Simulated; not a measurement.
# AlV2C (P6_3/mmc): reference runs

Aim: a first look at AlV2C with PBEsol, on the cell as given and on a disturbed one.

Everything below comes from runs of the program. Logs are shortened: lines on timing, memory, paths and dates and some standing lists are left out, and cuts for length are marked.

### Step 1. Starting point

The structure is hexagonal, space group P6_3/mmc (No. 194). Conventional cell: a = 2.888 Å, b = 2.888 Å, c = 13.105 Å, α = 90.00°, β = 90.00°, γ = 120.00°. Around V (site symmetry 3m) lie 3 C at 2.02 Å. Around Al (site symmetry -6m2) lie 6 V at 2.72 Å and 6 Al at 2.89 Å. C (site symmetry -3m) is surrounded by 6 V at 2.02 Å.

The cell comes from a database or a generator and needn't be the stable form of this composition.

### Step 2. Single point, PBEsol, collinear spin, ferromagnetic start

The input, input.yaml:

```yaml
crystal:
  lattice:
    - [2.8875990726, 0.0, 0.0]
    - [-1.4437995363, 2.5007341528, 0.0]
    - [0.0, 0.0, 13.10482311]
  atoms:
    - { symbol: V, position: [0.3333333333, 0.6666666667, 0.91361578], spin: 2.0 }
    - { symbol: V, position: [0.6666666667, 0.3333333333, 0.08638422], spin: 2.0 }
    - { symbol: V, position: [0.6666666667, 0.3333333333, 0.41361578], spin: 2.0 }
    - { symbol: V, position: [0.3333333333, 0.6666666667, 0.58638422], spin: 2.0 }
    - { symbol: Al, position: [0.6666666667, 0.3333333333, 0.75] }
    - { symbol: Al, position: [0.3333333333, 0.6666666667, 0.25] }
    - { symbol: C, position: [0.0, 0.0, 0.5] }
    - { symbol: C, position: [0.0, 0.0, 0.0] }
hamiltonian:
  xc: pbesol
  pseudopotentials: { kind: paw }
magnetization:
  spin_polarized: true
kpoints:
  mp_grid: { grid: [11, 11, 2] }
scf:
  occupations: { method: fermi_dirac, width: 0.05 }
output:
  forces: true
  stress: true
  eigenvalues: true
  write_density: true
  write_potential: true
  elf: true
  volumetric_format: npy
```

Potentials or basis: built-in PAW.

On the command line:

```bash
$ dft run input.yaml --threads 4 --pin off --max-ram 11264MiB --backend cpu --events-out ev --progress --plain --runs-dir out
```

The log of the run:

```text
Warning: RAYON_NUM_THREADS=4 ignored (pool sized by the plan → 4); use --threads N
Engine: dft, x86_64-unknown-linux-gnu
Pseudopotentials: kind: paw
Pseudopotential: V, paw, valence charge 13, recommended cutoff 420 eV (normal), V.paw
Pseudopotential: Al, paw, valence charge 3, recommended cutoff 420 eV (normal), Al.paw
Pseudopotential: C, paw, valence charge 4, recommended cutoff 420 eV (normal), C.paw
Functional definition: PBEsol
  exchange = pbesol_x
  correlation = pbesol_c
Crystal: 8 atoms, lattice volume = 94.631 Å³
Basis set: ecut = 420 eV, 1855 PW (Γ), exchange–correlation on 40×40×180 points (8 copies of the dense FFT grid, shifted against one another)
Bands: 45, of which v1, the nominal top of the filled ones, is band 33 counted from 1 (32 counted from 0)
Symmetry: 24 space group operations
Space group: P63/mmc (ITA 194), of the structure as read, at distance tolerance 4.6e-5 Å
Magnetic group: BNS 194.263 (UNI 1493), of the structure as read, at distance tolerance 4.6e-5 Å
k-points: 32 of 242
Non-local potential: V, projectors of the file, l = 0: 3, l = 1: 2, l = 2: 3, l = 3: 1
Non-local potential: Al, projectors of the file, l = 0: 2, l = 1: 2, l = 2: 1
Non-local potential: C, projectors of the file, l = 0: 2, l = 1: 2, l = 2: 1
PAW form: soft (Blöchl's): semilocal exchange-correlation on the pseudo side does not see the compensation charge
PAW frozen core: V, regenerated for the run's functional, and the local potential with it (the file was generated under x = pbe(κ = 0.804, μ = 0.2195149727645171), c = pbe(β = 0.06672455060314922))
PAW frozen core: Al, regenerated for the run's functional, and the local potential with it (the file was generated under x = pbe(κ = 0.804, μ = 0.2195149727645171), c = pbe(β = 0.06672455060314922))
PAW frozen core: C, regenerated for the run's functional, and the local potential with it (the file was generated under x = pbe(κ = 0.804, μ = 0.2195149727645171), c = pbe(β = 0.06672455060314922))
PAW one-centre angular grid: V, 590 points (default); XC on 64 Gauss nodes
PAW one-centre angular grid: Al, 110 points (default); XC on 64 Gauss nodes
PAW one-centre angular grid: C, 110 points (default); XC on 64 Gauss nodes
Initial density: superposition of atomic densities (chi_scale 0.1, normalization cell, long waves kept (reshape's long-wave potential 0.18 eV rms))
Starting moments: Σ|m| = 8 μB on 4 of 8 sites
Initial wavefunctions: pseudopotential atomic-orbital guess
Functional: x = pbesol(κ = 0.804, μ = 0.12345679012345678), c = pbesol(β = 0.046)
SCF iter   1: F=—  HF=-13094.008275 eV  |F-HF|=—  |Δ(HF+E_count)|=         —  Δρ=1.35e-1 (↑1.35e-1 ↓7.60e-2)  dr2=1.31e1  dr2_m=8.24e0  M=0.519 μB ∫|m|=1.315 μB  β_m=0.30  ethr=3.10e-3  ⟨swp⟩=6.0  Hψ=9929  notcnv=0
Mixer restart at iter 1: flushing history
preconditioner: auto → Kerker (q_TF=auto, 2.569 Å⁻¹)  [metal: Δε(μ)=0.047 eV  Ē_g=7.360 eV  σ=0.050 eV  W_gap=0.22  n_scr=28 (ndim 8)  ℏωp=22.3 eV  f_vac=0.000  D(μ)=3.12/eV (n_scr^D=10)]
spin=Collinear: Kerker preconditioning applied to the charge; magnetization (m = ρ↑ − ρ↓) channel mixes plain (no charge-response kernel on spin).
SCF iter   2: F=—  HF=-13088.148624 eV  |F-HF|=—  |Δ(HF+E_count)|=    5.86e0  Δρ=8.12e-2 (↑8.12e-2 ↓6.34e-2)  dr2=3.31e0  dr2_m=4.17e0  M=0.502 μB ∫|m|=1.172 μB  β_m=0.53  ethr=3.10e-3  ⟨swp⟩=2.5  Hψ=5193  notcnv=0  defer=160
SCF iter   3: F=—  HF=-13087.982404 eV  |F-HF|=—  |Δ(HF+E_count)|=   1.66e-1  Δρ=2.69e-2 (↑1.93e-2 ↓2.69e-2)  dr2=7.20e-1  dr2_m=4.28e-1  M=0.225 μB ∫|m|=0.559 μB  β_m=0.72  ethr=3.10e-3  ⟨swp⟩=2.0  Hψ=4576  notcnv=0  defer=160
SCF iter   4: F=—  HF=-13088.224470 eV  |F-HF|=—  |Δ(HF+E_count)|=   2.42e-1  Δρ=3.21e-3 (↑3.10e-3 ↓3.21e-3)  dr2=1.86e-1  dr2_m=1.79e-3  M=0.017 μB ∫|m|=0.091 μB  β_m=0.85  ethr=1.09e-3  ⟨swp⟩=2.3  Hψ=4374  notcnv=0  defer=152
SCF iter   5: F=—  HF=-13088.210247 eV  |F-HF|=—  |Δ(HF+E_count)|=   1.42e-2  Δρ=2.10e-3 (↑2.01e-3 ↓2.10e-3)  dr2=1.44e-2  dr2_m=5.63e-5  M=0.000 μB ∫|m|=0.009 μB  β_m=0.92  ethr=2.82e-4  ⟨swp⟩=2.1  Hψ=4256  notcnv=0  defer=152
SCF iter   6: F=—  HF=-13088.218784 eV  |F-HF|=—  |Δ(HF+E_count)|=   8.54e-3  Δρ=3.39e-4 (↑3.39e-4 ↓3.24e-4)  dr2=2.12e-4  dr2_m=3.72e-5  M=0.003 μB ∫|m|=0.007 μB  β_m=0.96  ethr=2.19e-5  ⟨swp⟩=3.0  Hψ=5692  notcnv=0  defer=161
SCF iter   7: F=—  HF=-13088.218698 eV  |F-HF|=—  |Δ(HF+E_count)|=   8.68e-5  Δρ=6.44e-5 (↑6.44e-5 ↓6.29e-5)  dr2=9.32e-6  dr2_m=2.39e-7  M=0.000 μB ∫|m|=0.001 μB  β_m=0.98  ethr=3.22e-7  ⟨swp⟩=2.0  Hψ=3914  notcnv=0  defer=161
SCF iter   8: F=—  HF=-13088.218711 eV  |F-HF|=—  |Δ(HF+E_count)|=   1.36e-5  Δρ=2.01e-5 (↑1.96e-5 ↓2.01e-5)  dr2=1.08e-6  dr2_m=2.52e-9  M=0.000 μB ∫|m|=0.000 μB  β_m=0.94  ethr=1.41e-8  ⟨swp⟩=2.2  Hψ=4620  notcnv=0  defer=161
SCF iter   9: F=—  HF=-13088.218711 eV  |F-HF|=—  |Δ(HF+E_count)|=   2.60e-7  Δρ=4.91e-6 (↑3.73e-6 ↓4.91e-6)  dr2=8.02e-8  dr2_m=7.04e-10  M=-0.000 μB ∫|m|=0.000 μB  β_m=0.97  ethr=1.63e-9  ⟨swp⟩=2.0  Hψ=4746  notcnv=0  defer=161
SCF iter  10: F=—  HF=-13088.218711 eV  |F-HF|=—  |Δ(HF+E_count)|=   1.72e-8  Δρ=1.98e-6 (↑1.98e-6 ↓1.81e-6)  dr2=1.10e-8  dr2_m=1.23e-11  M=0.000 μB ∫|m|=0.000 μB  β_m=0.97  ethr=1.22e-10  ⟨swp⟩=1.5  Hψ=3043  notcnv=0  defer=161
SCF iter  11: F=-13088.218711 eV  HF=-13088.218711 eV  |F-HF|=3.91e-9  |Δ(HF+E_count)|=   1.73e-9  Δρ=1.04e-6 (↑9.86e-7 ↓1.04e-6)  dr2=4.27e-9  dr2_m=7.15e-13  M=0.000 μB ∫|m|=0.000 μB  ethr=1.67e-11  ⟨swp⟩=10.3  Hψ=15573  notcnv=0
SCF 1 converged in 11 iterations: F = -13088.218711 eV  dr2 = 4.27e-9
WARN: the starting moments were not kept: the SCF closed with an absolute magnetisation of 1.9e-6 μB, where they sum to 8 μB in size (4 sites). That is at most 0.1 of that sum. Measured as dr2_m measures the in/out step, that magnetisation stands 5.6e-13 eV from none, at or under the dr2_threshold of 1.0e-7 eV: it is no larger than a step whose dr2_m would equal this threshold. The system may hold no moment; this SCF shows only that its start led to no more than that. To try another start: raise the starting moments (crystal.atoms[].spin, magnetization.per_species, magnetization.initial_magnetization, or on a non-collinear deck that types none of these the spinor_matrix: blocks that start its atoms; where the total moment is fixed, keep their sum and leave initial_magnetization as it is; typed ones take the place of any that the run laid by itself, positive ones on a crystal's lanthanoids without a Hubbard term where scf.initial_density.shell_occupations: [] is typed) or, if the notice of its spin-set hold's release reads "site moments contracting" or "site moments show no strong build", lengthen the hold (scf.mixing.spin_hold: { on: { confirm: 4 } }). Each may lead to a state that holds a moment. A second SCF, from the converged charge density, with the starting moments and any scf.initial_density.shell_occupations laid on it anew, would have followed, and was not run: the deck does not ask for one (magnetization.retry_lost_moments is false, the default). To let it run, set magnetization.retry_lost_moments: true and run the deck again, where that key's refused combinations let it; where memory then withholds it, that run's warning says so.
SCF converged after 11 iterations
Magnetization: 0.0000 μB (33.0000 up, 33.0000 down)
Absolute magnetization: 0.0000 μB (∫|ρ↑−ρ↓|, with the PAW one-centre terms)
Spin contamination: 0.0000 ħ² per cell (⟨S²⟩ above its minimum at these occupations)
Per-site moments (μB) at R_I (Å): [(3.2184085694257854e-7, 0.8312613470405035), (3.2184085716173016e-7, 0.8312613470405033), (3.218408572240466e-7, 0.8312613470405033), (3.218408568631538e-7, 0.8312613470405033), (-5.5020992049739076e-8, 1.1203619829493645), (-5.5020992199758696e-8, 1.1203619829493647), (-8.113125109444152e-8, 0.8312613470405033), (-8.113125113498067e-8, 0.8312613470405033)]
Free energy (F): -13088.218711 eV
Harris-Foulkes:  -13088.218711 eV  (|F-HF|=3.91e-9)
Internal energy: -13088.186775 eV  (E = F + TS)
E sigma→0 (E₀):  -13088.202743 eV
Entropy (-TS):   -0.031936 eV (-3.992 meV/atom)
Fermi energy:    13.817033 eV
--- Per-component energies (eV) ---
  E_band       = -655.883533
  E_kinetic    = 1575.436726
  E_local      = -6473.490944  (includes V_loc(G=0)·N_el)
  E_nonlocal   = -107.459360
  E_hartree    = 2999.526467
  E_xc         = -697.154840
  E_vxc        = -843.048966  (∫ρ·V_xc dr)
  E_paw        = -5443.268140  (= ΣΔE_a)
  E_vpaw       = -806.369782  (= ΣTr[D̂ρ^β])
  E_aug_tail   = 0.000968  (compensation charges beyond the density's cutoff)
  E_ewald      = -4942.456847
  E_core_change = 0.679195  (= ΣΔE_core)
  E_smearing   = -0.031936  (= −TS)
  E_closure    = -0.000000  (closes the sum)
  Σ components = -13088.218711   (vs F -13088.218711, Δ=0.00e0)
--- Forces (eV/Å), atoms counted from 1 ---
  atom   1  V      0.00000000    -0.00000000     0.47710813
  atom   2  V      0.00000000     0.00000000    -0.47710813
  atom   3  V      0.00000000     0.00000000     0.47710813
  atom   4  V     -0.00000000    -0.00000000    -0.47710813
  atom   5  Al     0.00000000     0.00000000     0.00000000
  atom   6  Al     0.00000000    -0.00000000     0.00000000
  atom   7  C      0.00000000    -0.00000000    -0.00000000
  atom   8  C      0.00000000    -0.00000000     0.00000000
  max |Σ_I F_I| component: 1.11e-16 eV/Å
--- Stress (GPa, compression-positive) ---
       -3.545462       0.000000       0.000000
        0.000000      -3.545462       0.000000
        0.000000       0.000000      -4.407538
  P = ⅓ Tr σ = -3.8328 GPa (-38.328 kbar)
--- Band table (eV; the first three rows and the last of 64) ---
  k-point 0 ↑: bands = ["-50.2918", "-50.2917", "-50.2337", "-50.2336", "-24.4536", "-24.4512", "-24.1175", "-24.1150", "-24.0561", "-24.0561", "-24.0561", "-24.0561", "-24.0185", "-24.0185", "-24.0185", "-24.0185", "1.2246", "1.3187", "4.7752", "5.3961", "7.2154", "8.2619", "10.6334", "10.6334", "10.6364", "10.6364", "10.8387", "11.7376", "12.7939", "13.1371", "13.5555", "13.5555", "13.5714", "13.5714", "14.4135", "14.4135", "14.4525", "14.4525", "15.1687", "15.1687", "15.2208", "15.2208", "17.0347", "17.4012", "18.9497"]
  k-point 1 ↑: bands = ["-50.2917", "-50.2917", "-50.2337", "-50.2337", "-24.4524", "-24.4524", "-24.1162", "-24.1162", "-24.0561", "-24.0561", "-24.0561", "-24.0561", "-24.0185", "-24.0185", "-24.0185", "-24.0185", "1.2703", "1.2703", "5.0440", "5.0440", "7.7474", "7.7474", "10.6350", "10.6350", "10.6350", "10.6350", "11.2875", "11.2875", "13.0004", "13.0004", "13.5634", "13.5634", "13.5634", "13.5634", "14.4324", "14.4324", "14.4324", "14.4324", "15.1953", "15.1953", "15.1953", "15.1953", "17.1892", "17.1892", "19.4263"]
  k-point 2 ↑: bands = ["-50.2866", "-50.2865", "-50.2305", "-50.2305", "-24.4454", "-24.4432", "-24.1290", "-24.1269", "-24.0771", "-24.0767", "-24.0663", "-24.0663", "-24.0448", "-24.0447", "-24.0222", "-24.0221", "1.3628", "1.4479", "4.9683", "5.5347", "7.4234", "8.4200", "10.1152", "10.4000", "10.6552", "10.6581", "11.1853", "11.7097", "12.8060", "13.2132", "13.3340", "13.3680", "13.6760", "13.6956", "14.1370", "14.3526", "14.3634", "14.3958", "15.2141", "15.2347", "15.2900", "15.3267", "17.1390", "17.6633", "19.1289"]
  k-point 31 ↓: bands = ["-50.2067", "-50.2067", "-50.2006", "-50.2006", "-24.3983", "-24.3983", "-24.3661", "-24.3661", "-24.3221", "-24.3221", "-24.2388", "-24.2388", "-24.1485", "-24.1485", "-24.1335", "-24.1335", "3.3118", "3.3118", "8.4436", "8.4436", "9.0016", "9.0016", "9.9418", "9.9418", "10.7936", "10.7936", "11.2681", "11.2681", "11.9859", "11.9859", "12.3133", "12.3133", "13.1137", "13.1137", "14.8496", "14.8496", "15.2656", "15.2656", "15.9670", "15.9670", "15.9827", "15.9827", "16.3079", "16.3079", "17.7049"]
```

It took 2.6 s on 4 threads of AMD EPYC 9R45 (Zen 5), shared host; peak memory 0.68 GiB.

Results:

- Free energy: -13088.2187 eV
- Pressure: -3.8 GPa
- Largest force: 0.477 eV/Å
- Band gap on the k mesh: none (metal or under the smearing width)
- Net moment: 0.00 μB per cell
- Absolute moment: 0.00 μB per cell

Forces on the atoms (eV/Å):
```
V    0.000  0.000  0.477
V    0.000  0.000 -0.477
V    0.000  0.000  0.477
V    0.000  0.000 -0.477
Al   0.000  0.000  0.000
Al   0.000  0.000  0.000
C    0.000  0.000  0.000
C    0.000  0.000  0.000
```

Caveat: the PAW data sets come from PBE, with cores solved anew for the run's functional, which leaves a small shift of forces and pressure; the starting moments weren't kept.

### Step 3. Single point, PBEsol, collinear spin, ferromagnetic start (atoms moved at random, drawn with an rms of 0.05 Å)

The input, input.yaml:

```yaml
crystal:
  lattice:
    - [2.8875990726, 0.0, 0.0]
    - [-1.4437995363, 2.5007341528, 0.0]
    - [0.0, 0.0, 13.10482311]
  atoms:
    - { symbol: V, position: [0.318086, 0.650099, 0.914227], spin: 2.0 }
    - { symbol: V, position: [0.674447, 0.321098, 0.084879], spin: 2.0 }
    - { symbol: V, position: [0.658431, 0.333387, 0.412431], spin: 2.0 }
    - { symbol: V, position: [0.331227, 0.680745, 0.585355], spin: 2.0 }
    - { symbol: Al, position: [0.663512, 0.331418, 0.747359] }
    - { symbol: Al, position: [0.344285, 0.676674, 0.249792] }
    - { symbol: C, position: [-0.019631, -0.015216, 0.496974] }
    - { symbol: C, position: [0.003094, 0.012064, 1.5e-05] }
hamiltonian:
  xc: pbesol
  pseudopotentials: { kind: paw }
magnetization:
  spin_polarized: true
kpoints:
  mp_grid: { grid: [11, 11, 2] }
scf:
  occupations: { method: fermi_dirac, width: 0.05 }
output:
  forces: true
  stress: true
  eigenvalues: true
```

Potentials or basis: built-in PAW.

On the command line:

```bash
$ dft run input.yaml --threads 4 --pin off --max-ram 11264MiB --backend cpu --events-out ev --progress --plain --runs-dir out
```

It took 12 s on 4 threads of AMD EPYC 9R45 (Zen 5), shared host; peak memory 1 GiB.

Results (log left out):

```
Free energy            : -13088.1176 eV
Pressure               : -2.9 GPa
Largest force          : 1.383 eV/Å
Band gap on the k mesh : none (metal or under the smearing width)
Net moment             : 0.00 μB per cell
Absolute moment        : 0.00 μB per cell
```

Forces in eV/Å, atoms in the order of the input:
```
V    0.141  0.793  0.017
V   -0.598  0.665 -0.020
V   -0.019 -0.348  0.305
V   -0.054 -0.719 -0.718
Al  -0.051  0.016  0.277
Al  -0.044 -0.118 -0.137
C    0.203  1.021  0.413
C    0.421 -1.310 -0.136
```

Stress tensor (GPa, compression positive):
```
-2.97 -0.32 -0.78
-0.32 -2.57 -0.43
-0.78 -0.43 -3.29
```

Levels at points of the mesh, in eV from the Fermi level:
Spin up:
```tsv
k point	band 30	band 31	band 32	band 33	band 34	band 35	band 36	band 37
(0.00, 0.00, 0.00)	-0.67	-0.29	-0.27	-0.25	-0.24	0.54	0.57	0.64
(0.00, 0.00, -0.50)	-0.77	-0.29	-0.26	-0.25	-0.24	0.56	0.56	0.64
```
Spin down:
| k point | band 30 | band 31 | band 32 | band 33 | band 34 | band 35 | band 36 | band 37 |
| --- | --- | --- | --- | --- | --- | --- | --- | --- |
| (0.00, 0.00, 0.00) | -0.67 | -0.29 | -0.27 | -0.25 | -0.24 | 0.54 | 0.57 | 0.64 |
| (0.00, 0.00, -0.50) | -0.77 | -0.29 | -0.26 | -0.25 | -0.24 | 0.56 | 0.56 | 0.64 |

Caveat: the PAW data sets come from PBE, with cores solved anew for the run's functional, which leaves a small shift of forces and pressure; the starting moments weren't kept.
